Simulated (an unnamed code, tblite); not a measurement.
SnS2: GFN1-xTB, run from Python

These are simulated results from tblite 0.8.0, not measurements. The cell began as a database structure and was relaxed with r2SCAN+rVV10 in plane waves (unnamed code). All runs are without spin polarisation.

It is hexagonal, P6_3mc (No. 186); a = 3.661 Å, c = 11.940 Å in the conventional setting, 23.10 Å³ an atom. Sn has 6 S at 2.57 Å; S has 3 Sn at 2.57 Å.

tblite solves periodic systems at the zone centre alone, so the script builds a cluster of 3×3×1 conventional cells (54 atoms), which folds in a coarse mesh of k points.

The script, run.py:

```python
import json
from ase import Atoms
from ase.build import make_supercell
from ase.units import Bohr, GPa, Hartree
from tblite.interface import Calculator

atoms = Atoms(['Sn', 'Sn', 'S', 'S', 'S', 'S'],
              cell=[[3.66086861, 0.0, 0.0], [-1.8304343, 3.17040521, 0.0], [0.0, 0.0, 11.9399505]],
              scaled_positions=[[0.333333333, 0.666666667, 0.625035655], [0.666666667, 0.333333333, 0.125035655], [0.666666667, 0.333333333, 0.74760548], [0.333333333, 0.666666667, 0.24760548], [0.0, 0.0, 0.002360866], [0.0, 0.0, 0.502360866]],
              pbc=True)
cluster = make_supercell(atoms, [[3, 0, 0], [0, 3, 0], [0, 0, 1]])
calc = Calculator('GFN1-xTB', cluster.numbers, cluster.positions / Bohr, lattice=cluster.cell[:] / Bohr, periodic=cluster.pbc)
calc.set('temperature', 0.02 / Hartree)
calc.set('max-iter', 150)
res = calc.singlepoint()
levels = res.get('orbital-energies') * Hartree
nv = round(res.get('orbital-occupations').sum() / 2)
cells = len(cluster) // len(atoms)
out = {'energy_per_cell': res.get('energy') * Hartree / cells, 'homo': levels[nv - 1], 'lumo': levels[nv],
       'stress': (-res.get('virial') * Hartree / cluster.get_volume() / GPa).tolist(), 'charges': res.get('charges')[:len(atoms)].tolist(), 'electrons': 2 * nv / cells}
json.dump(out, open('results.json', 'w'))
for key, value in out.items():
    print(key, value)
```

Command: `python run.py`.

Output:

```
------------------------------------------------------------
  cycle        total energy    energy error   density error
------------------------------------------------------------
      1     -180.5996955119  -1.8032071E+02   3.1177482E-01
      2     -181.0027011057  -4.0300559E-01   1.2650463E-01
      3     -181.0336001385  -3.0899033E-02   7.7069927E-02
      4     -181.0368251475  -3.2250089E-03   1.1450673E-02
      5     -181.0400290134  -3.2038659E-03   9.3487070E-04
      6     -181.0400346967  -5.6832679E-06   4.4262133E-04
      7     -181.0399732273   6.1469392E-05   1.0439780E-03
      8     -181.0400358193  -6.2591987E-05   1.2640926E-05
      9     -181.0400358214  -2.0974369E-09   4.3446528E-06
------------------------------------------------------------

energy_per_cell -547.3722556222474
homo -11.612826933544655
lumo -10.049572097318835
stress [[-7.204635823071676, -3.0771908661340514e-05, -6.625293235450322e-07], [-3.077190866133942e-05, -7.2046710892484525, 1.821823760943129e-07], [-6.625293236696885e-07, 1.8218237595020897e-07, -5.857708343206094]]
charges [0.23417141737409858, 0.2341714281044649, -0.11672353172388854, -0.11672369600504627, -0.11742492402479929, -0.11742481895198331]
electrons 32.0
```

The cycle table is in hartree for the whole cluster, and the lines after it are in eV (the energy for one cell). The printed stress is in GPa and positive in compression, and the pressure is its mean diagonal.

GFN1-xTB gives a gap of 1.56 eV. On the same cell, plane-wave PBE (unnamed code, 12×12×2 k points and the special points) gives a gap of 1.28 eV and r2SCAN a gap of 1.59 eV; on shared hosts these took about 17 and 31 core-seconds on the 6-atom cell. Spin-orbit coupling, left out in all these runs, can cut or reorder the gap by tenths of an eV, up to about 1 eV with Pb or Bi. xTB was fitted to molecules, so gaps, charges and pressures of solids can be far off, and the gap also depends on the size of the cluster.

The same script was run on cells scaled at fixed shape and fractional coordinates:

```json
{"volume (Å³/atom)": "20.33", "energy (meV/atom)": "-46.8", "pressure (GPa, positive in compression)": "2.42", "gap (eV)": "2.16"}
{"volume (Å³/atom)": "21.71", "energy (meV/atom)": "-43.0", "pressure (GPa, positive in compression)": "-2.97", "gap (eV)": "1.87"}
{"volume (Å³/atom)": "23.10", "energy (meV/atom)": "0.0", "pressure (GPa, positive in compression)": "-6.76", "gap (eV)": "1.56"}
{"volume (Å³/atom)": "24.48", "energy (meV/atom)": "71.1", "pressure (GPa, positive in compression)": "-9.53", "gap (eV)": "1.32"}
{"volume (Å³/atom)": "25.87", "energy (meV/atom)": "163.1", "pressure (GPa, positive in compression)": "-11.64", "gap (eV)": "1.12"}
```

A Birch-Murnaghan fit puts the minimum at 20.88 Å³/atom, 9.6 % below the given cell, with a bulk modulus of 81.3 GPa at fixed shape.

xTB was fitted mostly to molecules, and a small cluster samples few k points, so gaps, pressures and kinks along a curve can be far from a solid's.

Spin-orbit coupling is left out, which matters wherever the heavy atoms make up the band edges.
